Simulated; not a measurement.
# SrN2: response to strain, part 2 of 2

Aim: deform SrN2 (zz strain of +1 %) and compute stress, forces and field gradients with LAPW, PAW and all-electron datasets made for the crystal.

DFT PBEsol; a database cell (COD). «Crystal datasets» are all-electron PAW datasets made for this crystal.

## (5) All-electron PAW on datasets made for the crystal

File input.yaml:

```yaml
crystal:
  lattice:
    - [-1.90595, 1.90595, 3.172713]
    - [1.90595, -1.90595, 3.172713]
    - [1.90595, 1.90595, -3.172713]
  atoms:
    - { symbol: Sr, position: [0.0, 0.0, 0.0] }
    - { symbol: "N", position: [0.4024, 0.4024, 0.0] }
    - { symbol: "N", position: [0.5976, 0.5976, 0.0] }
kpoints:
  mp_grid: { grid: [11, 11, 11] }
scf:
  occupations: { method: fermi_dirac, width: 0.01 }
hamiltonian:
  xc: pbesol
  pseudopotentials: { kind: all_electron, datasets: crystal }
output:
  forces: true
  stress: true
  eigenvalues: true
  efg: { contact_densities: true }
```

Started as:

```bash
> dft run input.yaml --threads 1 --pin off --max-ram 4096MiB --backend cpu --events-out ev --progress --plain --runs-dir out
```

Standard output:

```text
hamiltonian.pseudopotentials.datasets: crystal makes datasets for this crystal and solves the spheres of its atoms anew in each pass: cutoff 940.0 eV, the density's 3760.0 eV; for an error of 0.50 meV an atom under PBE, 1.5 meV for the cell; an energy difference from a run of another recipe may be off by several times the error for the cell, under r2SCAN by more, where some 0.1 meV an atom stays at smaller errors; N in spheres of 0.619 Å, 5 of its electrons in bands; Sr in spheres of 1.376 Å, 10 of its electrons in bands
Sr: output.efg is read without spin–orbit coupling, which moves field gradients at and beside such atoms by some per cent and up to a factor of two; PAW files take it under magnetization.noncollinear and magnetization.spin_orbit
Engine: dft
Pseudopotentials: kind: all_electron
Pseudopotential: Sr, paw, valence charge 10, recommended cutoff 940 eV (normal), Koelling and Harmon's equation, gaussian nucleus
Pseudopotential: N, paw, valence charge 5, recommended cutoff 940 eV (normal), Koelling and Harmon's equation, gaussian nucleus
Functional definition: PBEsol
  exchange = pbesol_x
  correlation = pbesol_c
Crystal: 3 atoms, lattice volume = 46.101 Å³
Basis set: ecut = 940 eV, 3055 PW (Γ), exchange–correlation on 90×90×90 points (8 copies of the dense FFT grid, shifted against one another)
Bands: 14, of which v1, the nominal top of the filled ones, is band 10 counted from 1 (9 counted from 0)
Symmetry: 16 space group operations
Space group: I4/mmm (ITA 139), of the structure as read, at distance tolerance 3.6e-5 Å
k-points: 126 of 1331
Non-local potential: Sr, projectors of the file, l = 0: 2, l = 1: 2, l = 2: 2
Non-local potential: N, projectors of the file, l = 0: 1, l = 1: 1
PAW form: soft (Blöchl's): semilocal exchange-correlation on the pseudo side does not see the compensation charge
PAW one-centre angular grid: Sr, 110 points (default); XC on its mesh's 1893 points in the sphere
PAW one-centre angular grid: N, 110 points (default); XC on its mesh's 1797 points in the sphere
Initial density: superposition of atomic densities (neutral atoms: chi_scale 0, normalization atom)
Initial wavefunctions: pseudopotential atomic-orbital guess
Functional: x = pbesol(κ = 0.804, μ = 0.12345679012345678), c = pbesol(β = 0.046)
iter 1 solved again at ethr=1.73e-2 eV; its pass at ethr=1.00e-1 eV (dr2=3.46e0 eV) is discarded
SCF iter   1: F=—  HF=-89439.161926 eV  |F-HF|=—  |Δ(HF+E_count)|=         —  Δρ=8.08e-2  dr2=3.49e0  ethr=1.73e-2  ⟨swp⟩=2.3  Hψ=10001  notcnv=0
preconditioner: auto → Kerker (q_TF=auto, 2.374 Å⁻¹)  [metal: Δε(μ)=0.008 eV  Ē_g=15.670 eV  σ=0.010 eV  W_gap=0.20  n_scr=14 (ndim 8)  ℏωp=23.2 eV  f_vac=0.000  D(μ)=2.03/eV (n_scr^D=14)]
SCF iter   2: F=—  HF=-89438.303264 eV  |F-HF|=—  |Δ(HF+E_count)|=   8.59e-1  Δρ=3.25e-2  dr2=5.91e-1  ethr=1.73e-2  ⟨swp⟩=3.1  Hψ=3816  notcnv=0  defer=7
SCF iter   3: F=—  HF=-89438.168680 eV  |F-HF|=—  |Δ(HF+E_count)|=   1.35e-1  Δρ=1.32e-2  dr2=6.57e-2  ethr=2.95e-3  ⟨swp⟩=4.1  Hψ=4672  notcnv=0  defer=25
iter 4 solved again at ethr=3.06e-5 eV; its pass at ethr=3.28e-4 eV (dr2=6.12e-3 eV) is discarded
SCF iter   4: F=—  HF=-89438.165471 eV  |F-HF|=—  |Δ(HF+E_count)|=   3.21e-3  Δρ=2.89e-3  dr2=6.04e-3  ethr=3.06e-5  ⟨swp⟩=3.5  Hψ=9683  notcnv=0  defer=76
SCF iter   5: F=—  HF=-89438.166076 eV  |F-HF|=—  |Δ(HF+E_count)|=   6.04e-4  Δρ=1.38e-3  dr2=1.22e-3  ethr=3.02e-5  ⟨swp⟩=3.8  Hψ=4087  notcnv=0  defer=55
SCF iter   6: F=—  HF=-89438.166655 eV  |F-HF|=—  |Δ(HF+E_count)|=   5.79e-4  Δρ=2.21e-4  dr2=2.80e-5  ethr=6.12e-6  ⟨swp⟩=4.1  Hψ=4290  notcnv=0  defer=44
SCF iter   7: F=—  HF=-89438.166681 eV  |F-HF|=—  |Δ(HF+E_count)|=   2.63e-5  Δρ=5.69e-5  dr2=1.76e-6  ethr=1.40e-7  ⟨swp⟩=3.7  Hψ=4214  notcnv=0  defer=24
SCF iter   8: F=—  HF=-89438.166682 eV  |F-HF|=—  |Δ(HF+E_count)|=   6.16e-7  Δρ=1.87e-5  dr2=2.41e-7  ethr=8.78e-9  ⟨swp⟩=2.8  Hψ=3207  notcnv=0  defer=15
SCF iter   9: F=-89438.166682 eV  HF=-89438.166682 eV  |F-HF|=2.47e-9  |Δ(HF+E_count)|=   8.68e-8  Δρ=5.41e-6  dr2=1.29e-8  ethr=1.20e-9  ⟨swp⟩=3.4  Hψ=3751  notcnv=0  defer=14
SCF 1 converged in 9 iterations: F = -89438.166682 eV  dr2 = 1.29e-8
  Residual-converged pass: ⟨swp⟩=3.7  Hψ=4357  notcnv=0  max |occ|·‖R‖ = 6.4e-6 eV (tolerance 6.5e-6 eV)  dr2=1.29e-8  dr2_onsite=3.18e-9  max |Δocc| = 1.2e-9
SCF converged after 9 iterations
Free energy (F): -89438.166682 eV
Harris-Foulkes:  -89438.166682 eV  (|F-HF|=2.47e-9)
Internal energy: -89438.166100 eV  (E = F + TS)
E sigma→0 (E₀):  -89438.166391 eV
Entropy (-TS):   -0.000581 eV (-0.194 meV/atom)
Past the cutoff: the bands carry plane waves up to 1.75 times it, of which those up to 1.5 times it add -0.000045 eV an atom, each by itself; the spheres take 0.000051 eV an atom off the energy for waves past 1.75 times it
By the cutoff:   a pressure is off by up to 0.005 GPa (1.2 times the spheres' own share and the shells' term, over an atom's volume, and 0.004 GPa: a bound that held against runs at twice the plane waves)
Past the cutoffs: a stress includes 0.0003 GPa for waves and charges beyond them, in addition to the slope of what the spheres take
In the spheres:  the bands' charges fall short by 8.9e-7 e at most (sound up to 1e-3)
Fermi energy:    10.577250 eV
--- Per-component energies (eV) ---
  The terms above E_closure are by the made datasets' own strengths, without shells solved beside the bands.
--- Forces (eV/Å), atoms counted from 1 ---
  atom   1  Sr     0.00000000     0.00000000    -0.00000000
  atom   2  N     -0.00000000    -0.00000000    -0.63664331
  atom   3  N      0.00000000     0.00000000     0.63664331
  max |Σ_I F_I| component: 8.67e-19 eV/Å
--- Stress (GPa, compression-positive) ---
       -2.045234       0.000000       0.000000
        0.000000      -2.045234      -0.000000
        0.000000      -0.000000      -3.875988
  P = ⅓ Tr σ = -2.6555 GPa (-26.555 kbar)
--- PAW observables at the nuclei: V_zz in 10²¹ V/m², potentials from the cell's mean, atoms counted from 1 ---
  atom   1  Sr V_zz =    -9.444866   η = 0.0000   by run symmetry: allowed
            electrostatic potential = -5507.668248 V   contact ρ = 400442.208507 e/Å³
  atom   2  N  V_zz =    -1.616944   η = 0.0000   by run symmetry: allowed
            electrostatic potential = -512.932912 V   contact ρ = 1407.397358 e/Å³
  atom   3  N  V_zz =    -1.616944   η = 0.0000   by run symmetry: allowed
            electrostatic potential = -512.932912 V   contact ρ = 1407.397358 e/Å³
--- Band table (eV; the first three rows and the last of 126) ---
  k-point 0: bands = ["-24.7304", "-11.4422", "-6.7418", "-6.7418", "-6.5728", "0.5863", "2.9800", "4.2344", "4.2344", "9.6195", "9.6195", "12.5185"]
  k-point 1: bands = ["-24.7238", "-11.4718", "-6.7681", "-6.6958", "-6.5876", "0.5617", "2.9802", "4.0535", "4.2132", "9.4459", "9.8641", "12.8400"]
  k-point 2: bands = ["-24.7065", "-11.5239", "-6.8382", "-6.6476", "-6.6284", "0.5129", "2.9585", "3.8233", "4.1726", "9.0265", "10.4922", "13.7406"]
  k-point 125: bands = ["-24.6868", "-11.4120", "-7.1994", "-6.8514", "-6.8490", "0.3175", "3.9285", "3.9754", "4.5808", "11.1918", "11.7635", "11.8324"]
```

Wall time 55 s (1 thread of Arm Neoverse V1, shared host); peak memory 1.3 GiB.

Result: pressure -2.66 GPa; no gap; largest force 0.637 eV/Å; Vzz Sr1 -9.44 (η = 0.00), N2 -1.62 (η = 0.00) (10²¹ V/m²).

## (6) Side by side

Stress (GPa, compression positive):

```csv
method,xx,yy,zz,yz,xz,xy
LAPW,-2.05,-2.05,-3.88,0.00,0.00,0.00
PAW,-2.07,-2.07,-3.99,0.00,0.00,0.00
crystal datasets,-2.05,-2.05,-3.88,0.00,0.00,0.00
```

Forces (eV/Å):

```
atom  LAPW x  LAPW y  LAPW z  PAW x  PAW y   PAW z  crystal datasets x  crystal datasets y  crystal datasets z
 Sr1   0.000   0.000   0.000  0.000  0.000   0.000               0.000               0.000               0.000
  N2   0.000   0.000  -0.637  0.000  0.000  -0.606               0.000               0.000              -0.637
  N3   0.000   0.000   0.637  0.000  0.000   0.606               0.000               0.000               0.637
```

| method | pressure (GPa) | largest force (eV/Å) | Vzz Sr1 (10²¹ V/m²) | Vzz N2 (10²¹ V/m²) | SCF cycles, all passes |
| --- | --- | --- | --- | --- | --- |
| LAPW | -2.66 | 0.637 | – | – | 9 |
| PAW | -2.71 | 0.606 | -9.60 | -1.36 | 6 |
| crystal datasets | -2.66 | 0.637 | -9.44 | -1.62 | 9 |

## (7) What came out

This closing draws on all 2 parts.

| quantity | value |
| --- | --- |
| pressure | LAPW -2.66, PAW -2.71, crystal datasets -2.66 GPa |
| largest shear or deviatoric stress (LAPW) | 1.22 GPa |

In words: The largest part of the stress beyond the pressure is 1.22 GPa in size, in the zz component; the atoms are carried along and not relaxed. No run of the undeformed cell stands beside it, so the pressure holds what the given cell had before the change. PAW: stress within 0.11 GPa of LAPW, forces within 31 meV/Å. Crystal datasets: stress within 0.01 GPa of LAPW, forces within 1 meV/Å.
